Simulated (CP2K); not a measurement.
Runs of CP2K 2026.2 on MgS (Niningerite). The structure is cubic, space group Fm-3m (No. 225). Conventional cell: a = 5.203 Å, b = 5.203 Å, c = 5.203 Å, α = 90.00°, β = 90.00°, γ = 90.00°. Around S (site symmetry m-3m) lie 6 Mg at 2.60 Å. Mg (site symmetry m-3m) is surrounded by 6 S at 2.60 Å. 

```csv
task,level,potentials or basis,cell,k mesh,smearing,EPS_DEFAULT,k points reduced by the point group,NGRIDS,points a segment of the path (NPOINTS),bands added on the path,gap on the mesh (eV),pressure (GPa),relaxed volume (Å³/atom)
band structure,PBEsol+D3(BJ),"POTENTIAL_UZH S GTH-PBE-q6, Mg GTH-PBE-q10; TZVP-MOLOPT-PBE-GTH basis",as given,9 × 9 × 9,gaussian 0.1 eV,1.0E-10,yes,5,8,2,2.73,-1.7,-
band structure,r2SCAN,"POTENTIAL_UZH S GTH-SCAN-q6, Mg GTH-SCAN-q10; TZVP-MOLOPT-SCAN-GTH basis",as given,9 × 9 × 9,fermi-dirac 0.1 eV,1.0E-9,yes,5,10,4,3.61,1.0,-
relaxation of cell and atoms,PBE+D2,"POTENTIAL_UZH S GTH-PBE-q6, Mg GTH-PBE-q10; DZVP-MOLOPT-PBE-GTH basis",relaxed,7 × 7 × 7,fermi-dirac 0.05 eV,1.0E-9,-,4,-,-,2.83,0.0,(c)
relaxation of cell and atoms,PBE+D3(BJ),"POTENTIAL_UZH S GTH-PBE-q6, Mg GTH-PBE-q10; DZVP-MOLOPT-PBE-GTH basis",relaxed,7 × 7 × 7,fermi-dirac 0.05 eV,1.0E-9,-,4,-,-,2.90,0.0,17.56
band structure,LDA,"GTH_POTENTIALS S GTH-PADE-q6, Mg GTH-PADE-q10; TZVP-MOLOPT-PBE-GTH basis",as given,9 × 9 × 9,fermi-dirac 0.05 eV,1.0E-9,yes,5,6,2,(a),(b),-
```

Alike in all rows: no spin polarisation.

Q: Fill in the values left out.

A: (a) 2.61; (b) -1.6; (c) 17.90.

Caveats: the basis of atomic orbitals isn't converged, which shifts pressures, moduli and gaps; the mesh misses the band edges, which the band path finds closer together (some runs); an odd mesh through Γ misses points on the zone boundary, where band edges often lie (some runs); the potentials were made for another functional, which shifts forces and pressure (some runs); the run breaks the cell's symmetry a little (some runs).

Not every run made on this cell is shown here.

Wall time of the runs with 2 atoms in the input: LDA band structure, 13 s; r2SCAN band structure, 26 s; PBEsol+D3(BJ) band structure, 31 s; PBE+D3(BJ) cell relaxation, 46 s; PBE+D2 cell relaxation, 67 s. They ran on one thread of various Arm Neoverse and Intel Xeon processors. Launch command of the longest: `OMP_NUM_THREADS=1 cp2k.psmp -i mgs_vcrelax.inp -o mgs_vcrelax.out`. Each time covers all that its run computed. The hosts were shared, so the times are rough.
